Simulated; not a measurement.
## AlGaN$_{2}$: energy along a strain

AlGaN$_{2}$, P3m1, a = 3.145 Å, c = 5.097 Å (as given, not relaxed at this level: -0.4 GPa, forces to 0.08 eV/Å). The structure is a Materials Project entry; whether it is the stable form wasn't checked. The program: r2SCAN, PAW, 500 eV, Γ-centred 12×12×6 mesh on 4 atoms, Gaussian smearing 0.05 eV; no spin polarisation. Cell vectors (Å): 3.145 0.000 0.000; -1.573 2.724 0.000; 0.000 0.000 5.097. The cell is strained by x per cent times the pattern (0 1 0 0 0 0) in the order xx yy zz yz xz xy (engineering shears), with fractional coordinates held. y is the free energy over the start, V0 = 10.917 Å³/atom. Points with a strain past 8.5 % were computed too (3) and aren't used here.

| x (%) | y (meV/atom) |
| --- | --- |
| -7.50 | ? |
| -5.00 | 41.43 |
| -2.50 | 9.35 |
| 0.00 | 0.00 |
| 2.50 | 9.72 |
| 5.00 | 35.36 |
| 7.50 | 74.22 |

**Question.** Fit y = c1 x + c2 x² + c3 x³ to the other rows, get the stiffness along the pattern, and predict the missing energy.

**Answer.** Least squares on the rows shown. y = 0.24389 x + 1.5368 x² − 0.033412 x³. The clamped-ion stiffness p·C·p = 2 × 15.37 eV × 160.2 / 10.917 Å³ = 451 GPa, which is C22 in these axes (second derivative at the start, which stands under stress). At x = -7.50 the fit asked for gives 98.71 meV/atom. The run gave 100.50 meV/atom, so the fit is 1.79 meV/atom too low, 1.8 % of the span of the series, against an rms of 0.09 meV/atom on the fitted rows. The row lies outside the fitted range. With a term in x⁴ added, a fit to the same known rows predicts 100.37 meV/atom, so most of the miss is curvature that the known rows already hold.

At the larger amplitudes, compression costs more than extension: 41.43 against 35.36 meV/atom at 5 %, and 100.50 against 74.22 at 7.5 %. This is the usual anharmonicity of a polar covalent network, in which overlap repulsion rises steeply as the metal–nitrogen bonds shorten, while their restoring force weakens as they lengthen. The pair at 2.5 % breaks the order, with compression slightly cheaper. There the positive linear term, the mark of a cell somewhat too large for this functional, outweighs the still small cubic one.

The high stiffness fits strong, directional Al–N and Ga–N bonds, but 451 GPa should lie above the static relaxed-ion constant. In a tetrahedral nitride, the sublattices can shift against each other under in-plane strain, exchanging some bond stretching for softer bond bending. Because the transverse cell lengths are also fixed, the value is a uniaxial-strain modulus and not a Young's modulus, which would allow Poisson contraction and be lower.

Timing: 10 of the runs behind this (r2SCAN single point; inputs of 4 atoms) needed 22 to 97 s of wall time each (median 71 s), on one thread of Arm Neoverse V2 or Intel Xeon at 2.5 GHz (Skylake/Cascade Lake). Launch command: `dft run input.yaml --threads 1 --pin off --max-ram 2560MiB --backend cpu --events-out ev --progress --plain --runs-dir out`. The hosts were shared with other jobs. The program was a development build.
